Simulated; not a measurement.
Runs of the program on ZrS2. The structure is trigonal, space group P-3m1 (No. 164). Conventional cell: a = 3.691 Å, b = 3.691 Å, c = 6.041 Å, α = 90.00°, β = 90.00°, γ = 120.00°. Zr (site symmetry -3m) is surrounded by 6 S at 2.57 Å. S (site symmetry 3m) has 3 Zr at 2.57 Å as nearest neighbours. The cell is a database's computed one.

```tsv
task	level	cutoff (eV)	basis error allowed	gap on the mesh (eV)	pressure (GPa)	V0 of scaled cells (Å³/atom)	B0 (GPa)	largest force (eV/Å)
equation of state	PBEsol	-	0.001 eV/atom	-	-	(a)	94	-
equation of state	PBE	-	0.001 eV/atom	-	-	(b)	88	-
equation of state	r2SCAN	-	0.002 eV/atom	-	-	(c)	94	-
single point	PBEsol	218	0.001 eV/atom	0.98	-2.5	-	-	0.15
band structure	r2SCAN	201	0.002 eV/atom	1.36	0.0	-	-	0.02
```

Alike in all rows: potentials or basis all-electron LAPW, scalar-relativistic; no spin polarisation; cell as given; k mesh 8 × 8 × 5; smearing fermi-dirac 0.05 eV.

Q: Fill in the values left out.

A: (a) 23.10; (b) 23.90; (c) 23.77.

Caveats: the cell was scaled at fixed shape and fractional positions, which overstates the stiffness of a crystal with free parameters, most of all of layers and chains (some runs); this functional lacks dispersion, which binds the layers, so the pressure and a relaxed spacing across them are unreliable (some runs); an odd mesh through Γ misses points on the zone boundary, where band edges often lie (some runs).

A k mesh can miss the band edges, and the runs leave out spin-orbit coupling on Zr.

Not every run made on this cell is shown here.

Wall time of the runs with 3 atoms in the input: PBEsol single point, 7.7 s; r2SCAN band structure, 14 s; PBEsol equation of state, 52 s; r2SCAN equation of state, 2.1 min; PBE equation of state, 2.3 min. They ran on 2 threads of various AMD EPYC, Arm Neoverse and Intel Xeon processors. The times give a sense of scale, and aren't a controlled comparison. The hosts were shared with other jobs. The program was a development build.
